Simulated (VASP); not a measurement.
# Li2O (Fm-3m) in VASP: single point with HSE06

Aim: the single point of Li2O with HSE06.

Program: VASP 6.6.1. These are calculated values, not measurements. Logs are shortened: lines on timing, memory, paths and dates and some standing lists are left out, and cuts for length are marked.

**1. The cell of the first run**

Symmetry: Fm-3m, No. 225, cubic system. Conventional cell: a = 4.566 Å, b = 4.566 Å, c = 4.566 Å, α = 90.00°, β = 90.00°, γ = 90.00°. Within 2.6 Å of Li (site symmetry -43m) lie 4 O at 1.98 Å and 6 Li at 2.28 Å. O (site symmetry m-3m) has 8 Li at 1.98 Å within 2.6 Å.

**2. Single point, HSE06**

Contents of POSCAR:

```
Li2O
1.0
    0.0000000000      2.2829647094      2.2829647094
    2.2829647094      0.0000000000      2.2829647094
    2.2829647094      2.2829647094      0.0000000000
Li O
2 1
Direct
    0.2500000000      0.2500000000      0.2500000000
    0.7500000000      0.7500000000      0.7500000000
    0.0000000000      0.0000000000      0.0000000000
```

Contents of INCAR.step1:

```
  ALGO = Normal
  EDIFF = 1E-5
  ENCUT = 520
  GGA = PE
  ISIF = 2
  ISMEAR = 0
  LASPH = T
  LCHARG = F
  LREAL = F
  LUSENCCL = F
  LWAVE = T
  NBANDS = 13
  NELM = 60
  PREC = Accurate
  SIGMA = 0.01
```

Contents of INCAR.step2:

```
  ALGO = Normal
  EDIFF = 1E-6
  ENCUT = 520
  GGA = PE
  HFSCREEN = 0.2079
  ISIF = 2
  ISMEAR = 0
  ISTART = 1
  LASPH = T
  LCHARG = F
  LHFCALC = T
  LREAL = F
  LUSENCCL = F
  LWAVE = F
  NBANDS = 13
  NELM = 60
  PREC = Accurate
  PRECFOCK = Normal
  SIGMA = 0.01
```

Contents of KPOINTS:

```
k-points
0
Gamma
  6 6 6
```

Potentials or basis: VASP PAW PBE potentials, release 64 (Li_sv, O).

On the command line:

```sh
$ cat potpaw_PBE.64/Li_sv/POTCAR potpaw_PBE.64/O/POTCAR > POTCAR
$ cp INCAR.step1 INCAR
$ mpirun -np 1 vasp_std > vasp.out
$ cp INCAR.step2 INCAR
$ mpirun -np 1 vasp_std > vasp.out
```

OUTCAR:

```text
EDIFF = 1E-6
   ENCUT = 520
   GGA = PE
   HFSCREEN = 0.2079
   ISIF = 2
   ISMEAR = 0
   ISTART = 1
   LASPH = T
   LHFCALC = T
   LREAL = F
   NELM = 60
   PREC = Accurate
   PRECFOCK = Normal

 ion  position               nearest neighbor table
   1  0.250  0.250  0.250-   3 1.98   3 1.98   3 1.98   3 1.98   2 2.28   2 2.28   2 2.28   2 2.28
                             2 2.28   2 2.28
   2  0.750  0.750  0.750-   3 1.98   3 1.98   3 1.98   3 1.98   1 2.28   1 2.28   1 2.28   1 2.28
                             1 2.28   1 2.28
   3  0.000  0.000  0.000-   2 1.98   2 1.98   2 1.98   1 1.98   2 1.98   1 1.98   1 1.98   1 1.98

  LATTYP: Found a face centered cubic cell.
 ALAT       =     4.5659294188

  Lattice vectors:

 A1 = (   0.0000000000,   2.2829647094,   2.2829647094)
 A2 = (   2.2829647094,   0.0000000000,   2.2829647094)
 A3 = (   2.2829647094,   2.2829647094,   0.0000000000)

Analysis of symmetry for initial positions (statically):
=====================================================================
 Subroutine PRICEL returns:
 Original cell was already a primitive cell.

 Routine SETGRP: Setting up the symmetry group for a
 face centered cubic supercell.

 Subroutine GETGRP returns: Found 48 space group operations
 (whereof 48 operations were pure point group operations)
 out of a pool of 48 trial point group operations.

The static configuration has the point symmetry O_h .

Analysis of symmetry for dynamics (positions and initial velocities):
=====================================================================
 Subroutine PRICEL returns:
 Original cell was already a primitive cell.

 Routine SETGRP: Setting up the symmetry group for a
 face centered cubic supercell.

 Subroutine GETGRP returns: Found 48 space group operations
 (whereof 48 operations were pure point group operations)
 out of a pool of 48 trial point group operations.

The dynamic configuration has the point symmetry O_h .

 Subroutine INISYM returns: Found 48 space group operations
 (whereof 48 operations are pure point group operations),
 and found     1 'primitive' translations

----------------------------------------------------------------------------------------

                                     Primitive cell

  volume of cell :      23.7973

  direct lattice vectors                    reciprocal lattice vectors
     0.000000000  2.282964709  2.282964709    -0.219013460  0.219013460  0.219013460
     2.282964709  0.000000000  2.282964709     0.219013460 -0.219013460  0.219013460
     2.282964709  2.282964709  0.000000000     0.219013460  0.219013460 -0.219013460

  length of vectors
     3.228599654  3.228599654  3.228599654     0.379342440  0.379342440  0.379342440

  position of ions in fractional coordinates (direct lattice)
     0.250000000  0.250000000  0.250000000
     0.750000000  0.750000000  0.750000000
     0.000000000  0.000000000  0.000000000

  ion indices of the primitive-cell ions
   primitive index   ion index
                 1           1
                 2           2
                 3           3

----------------------------------------------------------------------------------------

 KPOINTS: k-points

Automatic generation of k-mesh.
 Grid dimensions read from file:
 generate k-points for:    6    6    6

 Generating k-lattice:

  Cartesian coordinates                     Fractional coordinates (reciprocal lattice)
    -0.036502243  0.036502243  0.036502243     0.166666667  0.000000000  0.000000000
     0.036502243 -0.036502243  0.036502243     0.000000000  0.166666667  0.000000000
     0.036502243  0.036502243 -0.036502243     0.000000000  0.000000000  0.166666667

  Length of vectors
     0.063223740  0.063223740  0.063223740

  Shift w.r.t. Gamma in fractional coordinates (k-lattice)
     0.000000000  0.000000000  0.000000000

 Subroutine IBZKPT returns following result:
 ===========================================

 Found     16 irreducible k-points:

 Following reciprocal coordinates:
            Coordinates               Weight
  0.000000  0.000000  0.000000      1.000000
  0.166667  0.000000  0.000000      8.000000
  0.333333  0.000000  0.000000      8.000000
  0.500000  0.000000  0.000000      4.000000
  0.166667  0.166667  0.000000      6.000000
  0.333333  0.166667  0.000000     24.000000
[... 8 lines left out ...]
 -0.333333  0.333333  0.166667     24.000000
 -0.333333  0.500000  0.166667     12.000000
   k-points           NKPTS =     16   k-points in BZ     NKDIM =    216   number of bands    NBANDS=     13
   number of dos      NEDOS =    301   number of ions     NIONS =      3
   total plane-waves  NPLWV =  13824
   dimension x,y,z NGX =    24 NGY =   24 NGZ =   24
   dimension x,y,z NGXF=    48 NGYF=   48 NGZF=   48
   ions per type =               2   1
   NGX,Y,Z   is equivalent  to a cutoff of  12.36, 12.36, 12.36 a.u.
   NGXF,Y,Z  is equivalent  to a cutoff of  24.72, 24.72, 24.72 a.u.
 SYSTEM =  unknown system
   PREC   = accura    normal or accurate (medium, high low for compatibility)
   ISTART =      1    job   : 0-new  1-cont  2-samecut
   ICHARG =      0    charge: 1-file 2-atom 10-const
   ISPIN  =      1    spin polarized calculation?
   LNONCOLLINEAR =      F non collinear calculations
   LSORBIT =      F    spin-orbit coupling
   LASPH  =      T    aspherical Exc in radial PAW
   ENCUT  =  520.0 eV  38.22 Ry    6.18 a.u.   6.00  6.00  6.00*2*pi/ulx,y,z
   NELM   =     60;   NELMIN=  2; NELMDL=  0     # of ELM steps
   EDIFF  = 0.1E-05   stopping-criterion for ELM
   LREAL  =      F    real-space projection
   EDIFFG = 0.1E-04   stopping-criterion for IOM
   NSW    =      0    number of steps for IOM
   IBRION =     -1    ionic relax: 0-MD 1-quasi-New 2-CG
   NFREE  =      0    steps in history (QN), initial steepest desc. (CG)
   ISIF   =      2    stress and relaxation
   ISYM   =      3    0-nonsym 1-usesym 2-fastsym
   POTIM  = 0.5000    time-step for ionic-motion
   TEBEG  =    0.0;   TEEND  =   0.0 temperature during run
   PSTRESS=    0.0 pullay stress
   NELECT =      12.0000    total number of electrons
   NUPDOWN=      -1.0000    fix difference up-down
   EMIN   =  10.00;   EMAX   =-10.00  energy-range for DOS
   EFERMI =   0.00;   METHOD = LEGACY
   ISMEAR =     0;   SIGMA  =   0.01  broadening in eV -4-tet -1-fermi 0-gaus
   EFERMI_NEDOS =   21; number of points for ismear=-14 and -15
   IALGO  =     38    algorithm
   IMIX   =      1    mixing-type and parameters
     AMIX     =   0.40;   BMIX     =  1.00
     AMIX_MAG =   1.60;   BMIX_MAG =  1.00
  volume/ion in A,a.u.               =       7.93        53.53
  Fermi-wavevector in a.u.,A,eV,Ry     =   1.303045  2.462398 23.101686  1.697926
  Thomas-Fermi vector in A             =   2.434073
   LORBIT       =      0    0 simple, 1 ext, 2 COOP (PROOUT), +10 PAW based schemes
   GGA     = PE    functional components
   LHFCALC =     T    Hartree Fock is set to
   PRECFOCK=normal    Normal, Fast or Accurate (Low or Medium for compatibility)
   ENCUT4O =  -1.0   cutoff for four orbital integrals eV
   NKREDX  =     1    reduce k-point grid by
   NKREDY  =     1    reduce k-point grid by
   NKREDZ  =     1    reduce k-point grid by
   AEXX    =    0.2500 exact exchange contribution
   HFSCREEN=    0.2079 screening length (either q_TF or 0.3 A-1)
   HFSCREENC=   0.2079 screening length for correlation (either q_TF or 0.3 A-1)
   ENCUTFOCK=  -1.0 apply spherical cutoff to Coloumb kernel
   IVDW    =     0    specifies the selected vdW correction
   LEPSILON=     F    determine dielectric tensor
   LRPA    =     F    only Hartree local field effects (RPA)
 non-spin polarized calculation
 Gauss-broadening in eV      SIGMA  =   0.01
  energy-cutoff  :      520.00
  volume of cell :       23.80
 maximum number of plane-waves:       650
  NGX = 20; NGY = 20; NGZ = 20

 number of electron      11.9999991 magnetization

 Free energy of the ion-electron system (eV)
  ---------------------------------------------------
  ext. energy  EPLUGINS =         0.00000000
  ---------------------------------------------------
  free energy    TOTEN  =       -16.69871281 eV

  energy without entropy =      -16.69871281  energy(sigma->0) =      -16.69871281

 E-fermi :   0.5131     XC(G=0):  -8.1496

 val. band max:        0.3036156540   @ k =   0.0000   0.0000   0.0000
 cond. band min:       6.9500532263   @ k =   0.5000   0.5000   0.0000
 fundamental gap:      6.6464375722
 Fermi energy:         0.5130523791

 k-point     1 :       0.0000    0.0000    0.0000
  band No.  band energies     occupation
      1     -45.1302      2.00000
      2     -44.7594      2.00000
      3     -16.6810      2.00000
      4       0.3036      2.00000
      5       0.3036      2.00000
      6       0.3036      2.00000
      7       7.5003      0.00000
      8      14.3272      0.00000
      9      14.3272      0.00000
     10      14.3273      0.00000
     11      21.6417      0.00000
     12      21.6417      0.00000
     13      21.6417      0.00000

 k-point     2 :       0.1667    0.0000    0.0000
  band No.  band energies     occupation
      1     -45.1008      2.00000
      2     -44.7803      2.00000
      3     -16.6208      2.00000
      4      -0.5983      2.00000
      5       0.1689      2.00000
      6       0.1689      2.00000
      7       8.2358      0.00000
      8      14.4058      0.00000
      9      14.6920      0.00000
     10      14.6921      0.00000
     11      19.7696      0.00000
     12      19.7696      0.00000
     13      22.6135      0.00000
[... 193 lines left out ...]
 k-point    15 :      -0.3333    0.3333    0.1667
  band No.  band energies     occupation
      1     -44.9233      2.00000
      2     -44.9233      2.00000
      3     -16.3709      2.00000
      4      -2.1391      2.00000
      5      -1.0906      2.00000
      6      -0.8548      2.00000
      7       9.6919      0.00000
      8      12.8905      0.00000
      9      16.3730      0.00000
     10      16.6459      0.00000
     11      20.4235      0.00000
     12      20.7600      0.00000
     13      26.1167      0.00000

 k-point    16 :      -0.3333    0.5000    0.1667
  band No.  band energies     occupation
      1     -44.9521      2.00000
      2     -44.8912      2.00000
      3     -16.3572      2.00000
      4      -1.5576      2.00000
      5      -1.4192      2.00000
      6      -1.2869      2.00000
      7       8.4991      0.00000
      8      13.9224      0.00000
      9      16.6839      0.00000
     10      17.3966      0.00000
     11      19.5411      0.00000
     12      22.7705      0.00000
     13      25.0471      0.00000

------------------------ aborting loop because EDIFF is reached ----------------------------------------

  FORCE on cell =-STRESS in cart. coord.  units (eV):
  Direction    XX          YY          ZZ          XY          YZ          ZX
  --------------------------------------------------------------------------------------
  -------------------------------------------------------------------------------------
  Total        0.0408836      0.0408836      0.0408836      0.0000000      0.0000000      0.0000000
  in kB        2.7525276      2.7525276      2.7525276      0.0000000      0.0000000      0.0000000
  external PRESSURE =       2.7525276 kB  Pullay stress =       0.0000000 kB

 VOLUME and BASIS-vectors are now :
 -----------------------------------------------------------------------------
  energy-cutoff  :      520.00
  volume of cell :       23.80
      direct lattice vectors                 reciprocal lattice vectors
     0.000000000  2.282964709  2.282964709    -0.219013460  0.219013460  0.219013460
     2.282964709  0.000000000  2.282964709     0.219013460 -0.219013460  0.219013460
     2.282964709  2.282964709  0.000000000     0.219013460  0.219013460 -0.219013460

 POSITION                                       TOTAL-FORCE (eV/Angst)
 -----------------------------------------------------------------------------------
      1.14148      1.14148      1.14148         0.000000      0.000000      0.000000
      3.42445      3.42445      3.42445        -0.000000     -0.000000     -0.000000
      0.00000      0.00000      0.00000         0.000000     -0.000000     -0.000000
 -----------------------------------------------------------------------------------
    total drift:                               -0.000000     -0.000000     -0.000000

  FREE ENERGIE OF THE ION-ELECTRON SYSTEM (eV)
  ---------------------------------------------------
  free  energy   TOTEN  =       -16.6987128085 eV

  energy  without entropy=      -16.6987128085  energy(sigma->0) =      -16.69871281
```

It took 11 min on 1 × NVIDIA H100 80GB with 1 thread of AMD EPYC 7R13 (Zen 3), shared host; peak memory 1.2 GiB.

Results:

| Quantity | Value |
| --- | --- |
| Free energy | -16.6987 eV |
| Band gap on the k mesh | 6.65 eV (least direct gap 7.20 eV) |

Caveat: the cutoff is under 1.25 times the usual one of these potentials, so pressure, stress and relaxed cells hold a basis-set (Pulay) error; the PAW data sets were made with another functional, which shifts forces and pressure a little. A k mesh can miss the band edges.
